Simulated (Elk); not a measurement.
**Compton profiles of HfRu (Pm-3m)**

```yaml
crystal:
  lattice:
    - [3.23300, 0.00000, 0.00000]
    - [0.00000, 3.23300, 0.00000]
    - [0.00000, 0.00000, 3.23300]
  atoms:
    - { symbol: Hf, position: [0.00000, 0.00000, 0.00000] }
    - { symbol: Ru, position: [0.50000, 0.50000, 0.50000] }
```

Unless marked otherwise, the numbers come from PBEsol, all-electron APW+lo in Elk 11.2.3 with local patches, scalar-relativistic. k mesh 8×8×8, Fermi-Dirac smearing of 0.027 eV, RKmax 7.5. Cell and positions are as listed in the database, not relaxed.

The momentum density of the 42 electrons in bands (cores left out) is summed up to 8 bohr⁻¹ and integrated over planes: J(p) = ∬ ρ(p) d²p⊥, in electrons a cell per bohr⁻¹, impulse approximation, no correlation correction.

(1) What are the directional profiles (Cartesian directions)?

(2) How many electrons have |p| along the first direction under 4 bohr⁻¹?

Answers

(1) 

| p (bohr⁻¹) | J[100] | J[110] | J[111] |
| --- | --- | --- | --- |
| 0.00 | 11.172 | 11.840 | 12.098 |
| 0.25 | 11.123 | 11.339 | 11.380 |
| 0.50 | 10.452 | 10.150 | 10.110 |
| 0.75 | 8.993 | 8.818 | 8.837 |
| 1.00 | 7.395 | 7.269 | 7.131 |
| 1.25 | 5.603 | 5.536 | 5.412 |
| 1.50 | 4.074 | 4.114 | 4.284 |
| 1.75 | 3.044 | 3.095 | 3.076 |
| 2.00 | 2.484 | 2.439 | 2.397 |
| 2.25 | 2.010 | 1.972 | 1.954 |
| 2.50 | 1.618 | 1.626 | 1.652 |
| 2.75 | 1.345 | 1.379 | 1.398 |
| 3.00 | 1.203 | 1.204 | 1.197 |
| 3.25 | 1.081 | 1.080 | 1.082 |
| 3.50 | 0.978 | 0.977 | 0.975 |
| 3.75 | 0.880 | 0.885 | 0.884 |
| 4.00 | 0.797 | 0.799 | 0.798 |

(2) Twice the area under J[100] is 34.13 (the cutoff trims the planes, and the coarse grid in p adds an error of a per cent or so) of 42; the rest lies at higher momentum, in the tails that orthogonality to the cores and any tightly bound shells give, or beyond the cutoff.

Limits of these numbers: no spin-orbit coupling on heavy atoms; this read-out of Elk was held against a second program or published values on a few crystals only; momentum cutoff trims the tails of tight shells; anisotropy of a metal carries mesh noise.

Timing: the Elk run behind this (2 atoms in its input, one SCF iteration) took 69 s of wall time on one thread of Arm Neoverse V1. Command: `OMP_NUM_THREADS=1 elk`. The host was shared with other jobs, which can slow a run.
